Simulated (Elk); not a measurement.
# Ti (Im-3m) in Elk: reference runs

How does Ti come out in PBEsol? The cell is run as given and disturbed.

All numbers are computed with Elk 11.2.3 (patched build); they aren't measurements. Logs are shortened: lines on timing, memory, paths and dates and some standing lists are left out, and cuts for length are marked.

### 1 The structure

The structure is cubic, space group Im-3m (No. 229). The conventional cell has a = 3.282 Å, b = 3.282 Å, c = 3.282 Å, α = 90.00°, β = 90.00°, γ = 90.00°. Around Ti (site symmetry m-3m) lie 8 Ti at 2.84 Å.

This isn't the form of Ti at room conditions, which is hcp.

### 2 Single point, PBEsol

Contents of elk.in:

```
tasks
  0
  33
  43
  53

xctype
  22

rgkmax
  10.0

gmaxvr
  20.0

lmaxapw
  10

lmaxo
  8

nrmtscf
  1.5

nxlo
  2

lorbcnd
  .true.

nempty
  8

epspot
  1e-06

epsengy
  1e-05

maxscl
  120

stype
  3

swidth
  0.001837466

tforce
  .true.

plot3d
  0 0 0
  1 0 0
  0 1 0
  0 0 1
  15 15 15

tshift
  .false.

sppath
  './'

avec
  -3.10104057051 3.10104057051 3.10104057051
  3.10104057051 -3.10104057051 3.10104057051
  3.10104057051 3.10104057051 -3.10104057051

atoms
  1
  'Ti.in'
  1
  0.0000000000 0.0000000000 0.0000000000   0.000 0.000 0.000

ngridk
  11 11 11
```

Contents of Ti.in:

```
 'Ti'                                       : spsymb
 'titanium'                                 : spname
  -22.0000                                  : spzn
   87256.20317                              : spmass
  0.426401E-06    2.4000    49.1981    500    : rminsp, rmt, rmaxsp, nrmt
   9                                        : nstsp
   1   0   1   2.00000  T                   : nsp, lsp, ksp, occsp, spcore
   2   0   1   2.00000  T
   2   1   1   2.00000  T
   2   1   2   4.00000  T
   3   0   1   2.00000  F
   3   1   1   2.00000  F
   3   1   2   4.00000  F
   3   2   2   2.00000  F
   4   0   1   2.00000  F
   1                                        : apword
    0.1500   0  F                           : apwe0, apwdm, apwve
   0                                        : nlx
   5                                        : nlorb
   0   2                                    : lorbl, lorbord
    0.1500   0  F                           : lorbe0, lorbdm, lorbve
    0.1500   1  F
   1   2                                    : lorbl, lorbord
    0.1500   0  F                           : lorbe0, lorbdm, lorbve
    0.1500   1  F
   2   2                                    : lorbl, lorbord
    0.1500   0  F                           : lorbe0, lorbdm, lorbve
    0.1500   1  F
   0   2                                    : lorbl, lorbord
    0.1500   0  F                           : lorbe0, lorbdm, lorbve
   -2.2872   0  T
   1   2                                    : lorbl, lorbord
    0.1500   0  F                           : lorbe0, lorbdm, lorbve
   -1.4164   0  T
```

Potentials or basis: APW+lo converged.

Command:

```bash
> OMP_NUM_THREADS=2 elk
```

INFO.OUT:

```text
┌─────────────────────────┐
│ Elk code version 11.2.3 │
└─────────────────────────┘

All units are atomic (Hartree, Bohr, etc.)

┌─────────────────────────────────────────────────┐
│ Ground-state run starting from atomic densities │
└─────────────────────────────────────────────────┘

Lattice vectors :
  -3.101040571       3.101040571       3.101040571
   3.101040571      -3.101040571       3.101040571
   3.101040571       3.101040571      -3.101040571

Reciprocal lattice vectors :
  0.3016431924E-16   1.013076928       1.013076928
   1.013076928      0.3016431924E-16   1.013076928
   1.013076928       1.013076928      0.3016431924E-16

Unit cell volume      :    119.2840389
Brillouin zone volume :    2.079492074

Muffin-tin inner radius fraction :   0.1000000000E-01

Nuclei treated as point charges

Species : 1 (Ti)
 parameters loaded from : Ti.in
 name : titanium
 nuclear charge    :   -22.00000000
 electronic charge :    22.00000000
 atomic mass :    87256.20317
 muffin-tin radius :    2.400000000
 number of radial points in muffin-tin :    749
 inner part over the whole radius :   0.9996288053E-02
 number on inner part of muffin-tin    :    533
 approximate nuclear radius :   0.6805665174E-04
 number of mesh points to nuclear radius :    258
 atomic positions (lattice), magnetic fields (Cartesian) :
  1 :   0.00000000  0.00000000  0.00000000    0.00000000  0.00000000  0.00000000

Total number of atoms per unit cell :    1
Total muffin-tin volume :    57.90583579
 ratio of muffin-tin to unit cell volume :   0.4854449626

Spin treatment :
 spin-unpolarised

Number of Bravais lattice symmetries :   48
Number of crystal symmetries         :   48
Crystal has inversion symmetry
Real symmetric eigensolver will be used

k-point grid :     11    11    11
k-point offset :    0.000000000       0.000000000       0.000000000
k-point set is reduced with full crystal symmetry group
Total number of k-points :       56

Muffin-tin radius times maximum |G+k| :    10.00000000
 using average radius
Maximum |G+k| for APW functions       :    4.166666667
Maximum (1/2)|G+k|²                   :    8.680555556
Maximum |G| for potential and density :    20.00000000
Constant for pseudocharge density :   12
 order of it for each species :   19
 order of it for pair densities of each species (exact exchange by exxq0 0: 21) :   19
Radial integration step length :    1

G-vector grid sizes :     35    35    35
Number of G-vectors :    15995

Maximum angular momentum used for
 APW functions            :   10
 outer part of muffin-tin :    8
 inner part of muffin-tin :    2

Total nuclear charge    :   -22.00000000
Total core charge       :    10.00000000
Total valence charge    :    12.00000000
Total excess charge     :    0.000000000
Total electronic charge :    22.00000000

Effective Wigner radius, rₛ :    1.089825625

Number of empty states         :      8
Total number of valence states :     15
Total number of core states    :     10

Conduction state local-orbitals added automatically
Third-order local-orbitals added for an l without core states : F
Total number of local-orbitals :    110

Exchange-correlation functional :     22     0     0
 PBEsol, Phys. Rev. Lett. 100, 136406 (2008)
 gradient requirement :    1
 generalised gradient approximation (GGA)

Smearing type :    3
[... 16 lines left out ...]

Energies :
 Fermi                       :     0.20435528525653
 sum of occupied eigenvalues :     -498.74548930684
 electron kinetic            :      859.20277975813
 core electron kinetic       :      792.10136216616
 Coulomb                     :     -1671.2066768854
 Coulomb potential           :     -1305.1741907238
 nuclear-nuclear             :     -141.99983437112
 electron-nuclear            :     -1757.3382213028
 Madelung                    :     -1018.6195815235
 xc potential                :     -52.774078341140
 exchange                    :     -39.969607240789
 correlation                 :     -1.0936715915197
 electron entropic           :    -0.78800498172547E-03
 total energy                :     -853.06796396454

Density of states at Fermi energy :    73.41967167
 (states/Hartree/unit cell)

Estimated indirect band gap :   0.7555366252E-03
 from k-point 12 to k-point 35
Estimated direct band gap   :   0.6066833786E-02
 at k-point 31

Charges :
 core                        :    10.00000000
 valence                     :    12.00000000
 interstitial                :    1.800663201
 muffin-tins (core leakage)
  species : 1 (Ti)
   atom 1                    :    20.19933680     ( -0.7573256617E-06)
 total in muffin-tins        :    20.19933680
 total calculated charge     :    21.99999658
 total charge                :    22.00000000
 error                       :   0.3416654533E-05

┌─────────────────┐
│ Loop number : 2 │
└─────────────────┘

Energies :
 Fermi                       :     0.20490422028871
 sum of occupied eigenvalues :     -498.75182649211
 electron kinetic            :      859.20643892755
 core electron kinetic       :      792.08459626532
 Coulomb                     :     -1671.2394161691
 Coulomb potential           :     -1305.1580181812
 nuclear-nuclear             :     -141.99983437112
 electron-nuclear            :     -1757.4205534533
 Madelung                    :     -1018.6604070786
 xc potential                :     -52.800247238489
 exchange                    :     -39.972896214692
 correlation                 :     -1.0936835969540
 electron entropic           :    -0.78928523715252E-03
 total energy                :     -853.10034633848

Density of states at Fermi energy :    73.64450226
 (states/Hartree/unit cell)

Estimated indirect band gap :   0.7696443824E-03
 from k-point 12 to k-point 35
Estimated direct band gap   :   0.6407827166E-02
 at k-point 31

Charges :
 core                        :    10.00000000
 valence                     :    12.00000000
 interstitial                :    1.797385765
 muffin-tins (core leakage)
  species : 1 (Ti)
   atom 1                    :    20.20261424     ( -0.7573266352E-06)
 total in muffin-tins        :    20.20261424
 total calculated charge     :    21.99999667
 total charge                :    22.00000000
 error                       :   0.3328204038E-05

RMS change in Kohn-Sham potential (target) :   0.2124055522     (  0.1000000000E-05)
Absolute change in total energy (target)   :   0.3238237394E-01 (  0.1000000000E-04)

[... 12 loops left out; their totals and residuals stand in TOTENERGY.OUT and RMSDVS.OUT ...]

┌──────────────────┐
│ Loop number : 15 │
└──────────────────┘

Energies :
 Fermi                       :     0.29500104678294
 sum of occupied eigenvalues :     -497.38469611055
 electron kinetic            :      860.79509098870
 core electron kinetic       :      792.05366574952
 Coulomb                     :     -1672.4556226691
 Coulomb potential           :     -1304.2822012191
 nuclear-nuclear             :     -141.99983437112
 electron-nuclear            :     -1760.7538664330
 Madelung                    :     -1020.3145220595
 xc potential                :     -53.897585880126
 exchange                    :     -40.112077658537
 correlation                 :     -1.0941191429816
 electron entropic           :    -0.82894736199488E-03
 total energy                :     -852.86755742928

Density of states at Fermi energy :    78.91664097
 (states/Hartree/unit cell)

Estimated indirect band gap :   0.2271514485E-03
 from k-point 34 to k-point 34
Estimated direct band gap   :   0.2271514485E-03
 at k-point 34

Charges :
 core                        :    10.00000000
 valence                     :    12.00000000
 interstitial                :    1.650960421
 muffin-tins (core leakage)
  species : 1 (Ti)
   atom 1                    :    20.34903958     ( -0.7573470011E-06)
 total in muffin-tins        :    20.34903958
 total calculated charge     :    21.99999980
 total charge                :    22.00000000
 error                       :   0.2036343751E-06

RMS change in Kohn-Sham potential (target) :   0.2904543097E-08 (  0.1000000000E-05)
Absolute change in total energy (target)   :   0.3601746016E-05 (  0.1000000000E-04)

Convergence targets achieved

┌──────────────────┐
│ Loop number : 16 │
└──────────────────┘

Energies :
 Fermi                       :     0.29500104547664
 sum of occupied eigenvalues :     -497.38469611435
 electron kinetic            :      860.79509097972
 core electron kinetic       :      792.05366573743
 Coulomb                     :     -1672.4556226542
 Coulomb potential           :     -1304.2822012125
 nuclear-nuclear             :     -141.99983437112
 electron-nuclear            :     -1760.7538664132
 Madelung                    :     -1020.3145220480
 xc potential                :     -53.897585881616
 exchange                    :     -40.112077657830
 correlation                 :     -1.0941191429090
 electron entropic           :    -0.82894735871188E-03
 total energy                :     -852.86755742257

Density of states at Fermi energy :    78.91664056
 (states/Hartree/unit cell)

Estimated indirect band gap :   0.2271515898E-03
 from k-point 34 to k-point 34
Estimated direct band gap   :   0.2271515898E-03
 at k-point 34

Charges :
 core                        :    10.00000000
 valence                     :    12.00000000
 interstitial                :    1.650960420
 muffin-tins (core leakage)
  species : 1 (Ti)
   atom 1                    :    20.34903958     ( -0.7573462941E-06)
 total in muffin-tins        :    20.34903958
 total calculated charge     :    21.99999980
 total charge                :    22.00000000
 error                       :   0.2036343680E-06

┌──────────────────────────────┐
│ Self-consistent loop stopped │
└──────────────────────────────┘

Wrote STATE.OUT

Warning : forces can be off the total's slope at a low rgkmax or by a GGA

Forces :
 species :    1 (Ti)
  atom :    1
   Hellmann-Feynman          :     0.00000000    0.00000000   -0.00000000
   IBS                       :     0.00000000   -0.00000000    0.00000000
   total force               :     0.00000000    0.00000000    0.00000000
   total magnitude           :     0.00000000
```

It took 24 s on 2 threads of Arm Neoverse N1, shared host; peak memory 0.09 GiB.

Results:

```yaml
Free_energy: -23207.7085 eV
Band_gap_on_the_k_mesh: none (metal or under the smearing width)
Density_of_states_at_the_Fermi_level: 2.90 states/eV per cell
```

Levels at points of the mesh, in eV from the Fermi level:
```tsv
k point	band 3	band 4	band 5	band 6	band 7	band 8	band 9	band 10
(0.00, 0.00, 0.00)	-32.27	-32.27	-5.89	0.98	0.98	0.98	2.72	2.72
```

### 3 Single point, PBEsol (cell strained at random at fixed volume)

Contents of elk.in:

```
tasks
  0

xctype
  22

rgkmax
  10.0

gmaxvr
  20.0

lmaxapw
  10

lmaxo
  10

nrmtscf
  1.5

nxlo
  2

lorbcnd
  .true.

nempty
  8

epspot
  1e-06

epsengy
  1e-05

maxscl
  120

stype
  3

swidth
  0.001837466

tforce
  .true.

sppath
  './'

avec
  -3.14666044889 3.13960610126 3.02188561233
  3.17547499283 -3.22211721304 3.13321126806
  3.03213548683 3.10759225098 -3.10439672411

atoms
  1
  'Ti.in'
  1
  -0.0072040000 0.0071160000 0.0068240000   0.000 0.000 0.000

ngridk
  11 11 11
```

Ti.in is that of step 2.

Potentials or basis: APW+lo converged.

Command:

```bash
> OMP_NUM_THREADS=2 elk
```

Run time: 5 min. Hardware: 2 threads of Arm Neoverse N1, shared host; peak memory 0.16 GiB.

Results (log left out):

| Property | Result |
| --- | --- |
| Free energy | -23207.7052 eV |
| Band gap on the k mesh | none (metal or under the smearing width) |
| Density of states at the Fermi level | 2.57 states/eV per cell |

Levels at points of the mesh, in eV from the Fermi level:
| k point | band 2 | band 3 | band 4 | band 5 | band 6 | band 7 | band 8 | band 9 | band 10 | band 11 |
| --- | --- | --- | --- | --- | --- | --- | --- | --- | --- | --- |
| (0.00, 0.00, 0.00) | -32.30 | -32.27 | -32.23 | -5.89 | 0.79 | 0.88 | 1.24 | 2.70 | 2.79 | 16.83 |
